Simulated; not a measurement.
Runs of the program on MgSe. It takes space group P6_3mc (No. 186, hexagonal). The conventional cell has a = 4.221 Å, b = 4.221 Å, c = 6.817 Å, α = 90.00°, β = 90.00°, γ = 120.00°. Se (site symmetry 3m) is surrounded by 4 Mg at 2.57 to 2.58 Å. Around Mg (site symmetry 3m) lie 4 Se at 2.57 to 2.58 Å. The cell comes from a database or a generator and needn't be the stable form of this composition.

```tsv
task	level	cutoff (eV)	gap on the mesh (eV)	pressure (GPa)	V0 of scaled cells (Å³/atom)	B0 (GPa)	largest force (eV/Å)
band structure	LDA	205	(b)	-1.8	-	-	0.01
equation of state	LDA	-	-	-	25.32	51	-
band structure	PBEsol	204	2.52	-0.3	-	-	0.01
equation of state	PBEsol	-	-	-	26.15	(c)	-
band structure	r2SCAN	204	3.36	(a)	-	-	0.01
equation of state	r2SCAN	-	-	-	26.29	50	-
```

Alike in all rows: potentials or basis all-electron LAPW, scalar-relativistic; no spin polarisation; cell as given; k mesh 7 × 7 × 4; smearing fermi-dirac 0.05 eV; basis error allowed 0.002 eV/atom.

**Question.** Fill in the values left out.

**Answer.** (a) 0.0; (b) 2.39; (c) 47.

Caveats: the cell was scaled at fixed shape and fractional positions, which overstates the stiffness of a crystal with free parameters, most of all of layers and chains (some runs).

A k mesh can miss the band edges, and the runs leave out spin-orbit coupling on Se.

Not every run made on this cell is shown here.

Wall times with 4 atoms in the input: LDA band structure, 18 s; PBEsol band structure, 18 s; r2SCAN band structure, 20 s; LDA equation of state, 94 s; PBEsol equation of state, 1.7 min; r2SCAN equation of state, 1.9 min. They ran on 2 threads of Arm Neoverse V2. Each time covers all that its run computed. The hosts were shared with other jobs. The program was a development build.
